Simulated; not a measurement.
Input, command and steps of a relaxation.

```yaml
crystal:
  lattice:
    - [3.48734955, 0.0, 0.0]
    - [0.0, 3.48734955, 0.0]
    - [0.0, 0.0, 11.38042621]
  atoms:
    - { symbol: Ge, position: [0.0, 0.0, 0.5] }
    - { symbol: Ge, position: [0.5, 0.5, 0.0] }
    - { symbol: S, position: [0.0, 0.5, 0.87654366] }
    - { symbol: S, position: [0.0, 0.5, 0.37654366] }
    - { symbol: S, position: [0.5, 0.0, 0.62345634] }
    - { symbol: S, position: [0.5, 0.0, 0.12345634] }
basis:
  ecutwfc: 420
kpoints:
  mp_grid: { grid: [8, 8, 4] }
hamiltonian:
  xc: pbesol
  dispersion: d3bj
scf:
  occupations: { method: gaussian, width: 0.02 }
output:
  forces: true
  stress: true
  eigenvalues: true
  write_density: true
  write_potential: true
  elf: true
  volumetric_format: npy
relax:
  adjacent_minimum: "off"
  f_tol: 0.005
  max_steps: 80
  cell: { stress_tol: 0.05 }
```

```bash
dft run input.yaml --threads 1 --pin off --max-ram 2560MiB --backend cpu --events-out ev --progress --plain --runs-dir out
```

Theory: DFT PBEsol+D3(BJ), scalar-relativistic, plane waves, PAW.

Of 7 frames 7 are shown, positions in Å and forces in eV/Å; the SCF threshold varies from step to step. Steps run on the plane waves of an earlier cell, with a Pulay correction in the pressure. The basis is chosen afresh for the last frame, the zero of the energies, and at times for earlier ones too; energy and pressure step there, also at an unchanged geometry.

```xyz
6
Lattice="3.4874 0.0000 0.0000 0.0000 3.4874 0.0000 0.0000 0.0000 11.3804" Properties=species:S:1:pos:R:3:forces:R:3 pbc="T T T" step=1 free_energy_over_end_meV_per_atom=22.38 pressure_GPa=-1.66
Ge    0.0000    0.0000    5.6902    0.0000    0.0000    0.0000
Ge    1.7437    1.7437    0.0000    0.0000    0.0000    0.0000
S     0.0000    1.7437    9.9754    0.0000    0.0000   -0.1686
S     0.0000    1.7437    4.2852    0.0000    0.0000   -0.1686
S     1.7437    0.0000    7.0952    0.0000    0.0000    0.1686
S     1.7437    0.0000    1.4050    0.0000    0.0000    0.1686
6
Lattice="3.3791 0.0000 0.0000 0.0000 3.3791 0.0000 0.0000 0.0000 10.8220" Properties=species:S:1:pos:R:3:forces:R:3 pbc="T T T" step=2 free_energy_over_end_meV_per_atom=10.66 pressure_GPa=0.34
Ge    0.0000    0.0000    5.4110    0.0000    0.0000    0.0000
Ge    1.6896    1.6896    0.0000    0.0000    0.0000    0.0000
S     0.0000    1.6896    9.3606    0.0000    0.0000    0.2756
S     0.0000    1.6896    3.9496    0.0000    0.0000    0.2756
S     1.6896    0.0000    6.8723    0.0000    0.0000   -0.2756
S     1.6896    0.0000    1.4613    0.0000    0.0000   -0.2756
6
Lattice="3.4301 0.0000 0.0000 0.0000 3.4301 0.0000 0.0000 0.0000 10.5955" Properties=species:S:1:pos:R:3:forces:R:3 pbc="T T T" step=3 free_energy_over_end_meV_per_atom=1.35 pressure_GPa=-0.27
Ge    0.0000    0.0000    5.2977    0.0000    0.0000    0.0000
Ge    1.7151    1.7151    0.0000    0.0000    0.0000    0.0000
S     0.0000    1.7151    9.1611    0.0000    0.0000    0.0906
S     0.0000    1.7151    3.8633    0.0000    0.0000    0.0906
S     1.7151    0.0000    6.7321    0.0000    0.0000   -0.0906
S     1.7151    0.0000    1.4344    0.0000    0.0000   -0.0906
6
Lattice="3.4355 0.0000 0.0000 0.0000 3.4355 0.0000 0.0000 0.0000 10.4448" Properties=species:S:1:pos:R:3:forces:R:3 pbc="T T T" step=4 free_energy_over_end_meV_per_atom=0.51 pressure_GPa=0.69
Ge    0.0000    0.0000    5.2224    0.0000    0.0000    0.0000
Ge    1.7178    1.7178    0.0000    0.0000    0.0000    0.0000
S     0.0000    1.7178    9.0285    0.0000    0.0000   -0.1300
S     0.0000    1.7178    3.8062    0.0000    0.0000   -0.1300
S     1.7178    0.0000    6.6386    0.0000    0.0000    0.1300
S     1.7178    0.0000    1.4162    0.0000    0.0000    0.1300
6
Lattice="3.4480 0.0000 0.0000 0.0000 3.4480 0.0000 0.0000 0.0000 10.3125" Properties=species:S:1:pos:R:3:forces:R:3 pbc="T T T" step=5 free_energy_over_end_meV_per_atom=-0.24 pressure_GPa=0.10
Ge    0.0000    0.0000    5.1562    0.0000    0.0000    0.0000
Ge    1.7240    1.7240    0.0000    0.0000    0.0000    0.0000
S     0.0000    1.7240    8.8916    0.0000    0.0000    0.0061
S     0.0000    1.7240    3.7353    0.0000    0.0000    0.0061
S     1.7240    0.0000    6.5772    0.0000    0.0000   -0.0061
S     1.7240    0.0000    1.4209    0.0000    0.0000   -0.0061
6
Lattice="3.4496 0.0000 0.0000 0.0000 3.4496 0.0000 0.0000 0.0000 10.3320" Properties=species:S:1:pos:R:3:forces:R:3 pbc="T T T" step=6 free_energy_over_end_meV_per_atom=-0.26 pressure_GPa=0.02
Ge    0.0000    0.0000    5.1660    0.0000    0.0000    0.0000
Ge    1.7248    1.7248    0.0000    0.0000    0.0000    0.0000
S     0.0000    1.7248    8.9117    0.0000    0.0000   -0.0008
S     0.0000    1.7248    3.7457    0.0000    0.0000   -0.0008
S     1.7248    0.0000    6.5863    0.0000    0.0000    0.0008
S     1.7248    0.0000    1.4203    0.0000    0.0000    0.0008
6
Lattice="3.4496 0.0000 0.0000 0.0000 3.4496 0.0000 0.0000 0.0000 10.3320" Properties=species:S:1:pos:R:3:forces:R:3 pbc="T T T" step=7 free_energy_over_end_meV_per_atom=0.00 pressure_GPa=0.02
Ge    0.0000    0.0000    5.1660    0.0000    0.0000    0.0000
Ge    1.7248    1.7248    0.0000    0.0000    0.0000    0.0000
S     0.0000    1.7248    8.9117    0.0000    0.0000   -0.0010
S     0.0000    1.7248    3.7457    0.0000    0.0000   -0.0010
S     1.7248    0.0000    6.5863    0.0000    0.0000    0.0010
S     1.7248    0.0000    1.4203    0.0000    0.0000    0.0010
```

It took 90 s on 1 thread of Arm Neoverse V1, with other jobs on the host, peak memory 0.46 GiB.